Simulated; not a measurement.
# AlFe₃ (Fm-3m): the held moment from field and pressure

The geometry is a structure from the Materials Project, held fixed and not relaxed.

Settings: PBE, 9×9×9 k mesh, Fermi–Dirac smearing of 0.05 eV. PAW means the program on its default frozen-core files. Site moments are integrated in spheres about the atoms.

The run was typed so:

```yaml
crystal:
  lattice:
    - [0.0, 2.8871421494, 2.8871421494]
    - [2.8871421494, 0.0, 2.8871421494]
    - [2.8871421494, 2.8871421494, 0.0]
  atoms:
    - { symbol: Al, position: [0.0, 0.0, 0.0] }
    - { symbol: Fe, position: [0.5, 0.5, 0.5], spin: 3.0 }
    - { symbol: Fe, position: [0.25, 0.25, 0.25], spin: 3.0 }
    - { symbol: Fe, position: [0.75, 0.75, 0.75], spin: 3.0 }
magnetization:
  spin_polarized: true
kpoints:
  mp_grid: { grid: [9, 9, 9] }
scf:
  occupations: { method: fermi_dirac, width: 0.05 }
  lower_state_search: "off"
hamiltonian:
  xc: pbe
  pseudopotentials: { kind: paw }
output:
  forces: true
  stress: true
  eigenvalues: true
  populations: true
  dos: { projected: true, de: 0.1, e_range: [-8, 5] }
  write_density: true
  write_potential: true
  elf: true
  volumetric_format: npy
```

Command: `dft run input.yaml --threads 2 --pin off --max-ram 6144MiB --backend cpu --events-out ev --progress --plain --runs-dir out`

The free run ends with 6.07 μB per cell. Further runs hold the cell's moment M by two Fermi levels; B is half their difference over μB, positive where the field raises M. Some of them:

| M (μB/cell) | B (T) | ΔF over the free run (meV/cell) | pressure (GPa) |
| --- | --- | --- | --- |
| 4.07 | -1853 | 230.9 | -9.2 |
| 9.10 | 16778 | 1215.1 | 16.0 |

Task: Another run of the series gave B (T) = -2067, ΔF over the free run (meV/cell) = 45.3, pressure (GPa) = -5.3. Which moment was held?
A. 5.46
B. 6.68
C. 7.59

Result: A. M (μB/cell) = 5.46.

The whole series:

```csv
M (μB/cell),B (T),ΔF over the free run (meV/cell),pressure (GPa)
4.07,-1853,230.9,-9.2
5.46,-2067,45.3,-5.3
6.68,1919,37.0,0.3
7.59,5969,253.6,5.6
9.10,16778,1215.1,16.0
```

The runs typed with the search for lower states off end where their start leads. These are results for the start and cell typed. The real compound can order otherwise, in a larger cell, or not at all, since semilocal functionals at zero temperature often overstate magnetism.

Time and hardware: 6 timed runs behind this (inputs of 4 atoms) took 3.4 to 8.5 s of wall time each (median 6.3 s), on 2 threads of Arm Neoverse V2. The hosts were shared, and the program was a development build.
